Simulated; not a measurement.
# HgF2 (Fm-3m), two-dimensional strain map

Method: DFT r2SCAN, scalar-relativistic, plane waves, PAW. Cutoff 500 eV, Γ-centred 8×8×8 k-points, Gaussian smearing of 0.05 eV. Spin–orbit coupling is left out, which can shift energies with elements as heavy as these. No spin polarisation. Energies are free energies at this smearing, counted from the undisturbed cell; pressure is positive in compression.

Reference structure (as given, not relaxed at this level; it stands at 0.4 GPa, and it needn't be the usual structure):

```
Hg F
1.0
     0.00000    2.77000    2.77000
     2.77000    0.00000    2.77000
     2.77000    2.77000    0.00000
Hg F
1 2
Direct
  0.00000 0.00000 0.00000
  0.25000 0.25000 0.25000
  0.75000 0.75000 0.75000
```

The cell is strained by p along both x and y and by q along z, fractional coordinates fixed. Points are written (p, q).

Energy above the undisturbed cell in meV/atom (a dash: not computed):

| p \ q | -0.050 | -0.025 | 0.000 | 0.025 | 0.050 |
| --- | --- | --- | --- | --- | --- |
| -0.050 | 136.2 | 93.9 | 64.1 | 45.8 | 38.0 |
| -0.025 | 59.5 | 32.2 | 16.0 | 9.8 | 12.8 |
| 0.000 | 20.9 | ? | 0.0 | ? | 14.8 |
| 0.025 | 14.0 | 7.9 | ? | 21.4 | 39.3 |
| 0.050 | 33.3 | 34.3 | ? | 59.8 | 82.6 |

**Question.** Fill in the withheld energies.

**Answer.** (0.000, -0.025): 5.5; (0.000, 0.025): 3.3; (0.025, 0.000): 10.7; (0.050, 0.000): 43.5.

Time and hardware: 25 of the runs behind this (r2SCAN single point; inputs of 3 atoms) took 4.6 to 11 s of wall time each (median 8.8 s), on one thread of Arm Neoverse V1. Launch command: `dft run input.yaml --threads 1 --pin off --max-ram 2560MiB --backend cpu --events-out ev --progress --plain --runs-dir out`. The hosts were shared, so the times are rough. The program was a development build.
